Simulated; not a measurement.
Crystal: TiS2.

```
Ti S
1.0
     3.41200    0.00000    0.00000
    -1.70600    2.95488    0.00000
     0.00000    0.00000    5.69500
Ti S
1 2
Cartesian
  0.0000 0.0000 0.0000
  1.7060 0.9850 4.2713
  0.0000 1.9699 1.4238
```

Base run:

```yaml
Program: an electronic-structure code
Functional: r2SCAN
Potentials_or_basis: built-in PAW
Cutoff: "500 eV (not typed: the program's choice for these potentials)"
k_mesh: 9 × 9 × 5
Occupations: fermi-dirac, width 0.05 eV
Spin: no spin polarisation
```

Its results: band gap on the k mesh 0.12 eV, indirect (least direct gap 0.61 eV); pressure -0.2 GPa; largest force 0.315 eV/Å.

**Question.** The run is repeated on the same cell with these changes: functional from r2SCAN to revPBE; cutoff from 500 eV (not typed: the program's choice for these potentials) to 420 eV (not typed: the program's choice for these potentials). What comes out?

**Answer.** Band gap on the k mesh none (metal or under the smearing width); pressure 2.4 GPa; largest force 0.086 eV/Å.

r2SCAN gives the wider gap, since meta-GGAs in the generalised Kohn-Sham scheme recover part of the derivative discontinuity.

Caveats: the PAW data sets come from PBE, with cores solved anew for the run's functional, which leaves a small shift of forces and pressure.

A k mesh can miss the band edges.

Wall time of the runs with 3 atoms in the input: revPBE band structure, 1 s; r2SCAN band structure, 2.4 s. They ran on 2 threads of AMD EPYC 9R45 (Zen 5). Launch command: `dft run input.yaml --threads 2 --pin off --max-ram 5632MiB --backend cpu --events-out ev --progress --plain --runs-dir out`. Each time covers all that its run computed. The hosts were shared, so the times are rough. The program was a development build.
